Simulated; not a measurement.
The calculation used DFT PBE, scalar-relativistic, plane waves, PAW. All cells share a 420 eV cutoff and Γ-centred k meshes spaced at most about 0.3 Å⁻¹ (2π included). No spin polarisation.

Temperature and zero-point effects are left out.

Problem. Which of these relaxed structures of LiH3O2 is the lowest in energy?
1.

```xyz
6
Lattice="3.3974 0.0000 0.0000 -1.6987 2.9422 0.0000 0.0000 0.0000 3.9695" Properties=species:S:1:pos:R:3 pbc="T T T"
Li    0.0000    0.0000    1.9847
H     0.8493    1.4711    0.0000
H     1.6987    0.0000    0.0000
H    -0.8493    1.4711    0.0000
O     0.0000    1.9615    0.7232
O     1.6987    0.9807    3.2463
```

2.

```xyz
12
Lattice="4.3341 0.0000 0.0000 0.0000 3.2474 0.0000 -2.2728 0.0000 8.8906" Properties=species:S:1:pos:R:3 pbc="T T T"
Li    0.9294    0.8781    5.0413
Li    2.0657    2.3693    0.5960
H     1.8717    2.5011    6.5314
H     3.0081    0.7463    2.0861
H    -0.9904    1.2464    7.5711
H     0.1460    2.0010    3.1258
H     0.0435    2.3293    6.9060
H     1.1799    0.9182    2.4607
O     1.0725    2.5106    5.9674
O     2.2089    0.7368    1.5221
O    -0.7662    2.1935    7.6304
O     0.3702    1.0539    3.1851
```

3.

```xyz
6
Lattice="3.6124 0.0000 0.0000 0.0000 2.3833 4.0688 0.0000 -2.3833 4.0688" Properties=species:S:1:pos:R:3 pbc="T T T"
Li    0.0000    0.0000    6.2834
H     1.8062    0.0000    4.8766
H     1.8062   -0.8058    2.4865
H     1.8062    0.8058    2.4865
O     1.8062    0.0000    5.8662
O     1.8062    0.0000    3.0751
```

4.

```xyz
12
Lattice="3.7447 -3.2489 0.0000 3.7447 3.2489 0.0000 -2.4640 0.0000 4.5176" Properties=species:S:1:pos:R:3 pbc="T T T"
Li    2.9095    0.0000    1.1024
Li    2.1160    0.0000    3.4152
H     0.3079    0.0000    2.1794
H     4.7176    0.0000    2.3382
H     0.7840    2.0804    3.8954
H     4.2415    2.0804    0.6222
H     4.2415   -2.0804    0.6222
H     0.7840   -2.0804    3.8954
O     3.9138    0.0000    2.8765
O     1.1117    0.0000    1.6411
O     3.7447    1.4501    0.0000
O     3.7447   -1.4501    0.0000
```

Solution. 4. The next of these, cell 2, lies 16 meV/atom higher. Forms: cell 4 C2/m; cell 2 Pc; cell 3 Amm2; cell 1 P-3m1. Counting O atoms around H and Li (those within 1.25 times the shortest such distance or 1.15 times the sum of covalent radii; the shortest distance is added where it is long for a bond): cell 4 has Li 4, H 1; cell 2 has Li 3, H 1; cell 3 has Li 2, H 1; cell 1 has Li 6 from 2.3 Å, H 2. Origin: cell 1, cell 3 and cell 4, invented; cell 2, invented, then shaken at random and relaxed again. The lowest form computed isn't among them: it has space group C2/m (No. 12), 7.9 Å³/atom, is reached from a cell as deposited in COD and lies 31 meV/atom below the best shown.

No dispersion correction is applied, so the spacing and binding between layers, chains or molecules are poorly described (C2/m, Pc, Amm2), and this can change margins and order among such cells. With hydrogen, zero-point motion can shift such differences by 10 meV/atom or more. Cells relaxed within their symmetry can be saddle points. Some structure types and database cells were kept out of the candidates from the start, so a known form may be missing.
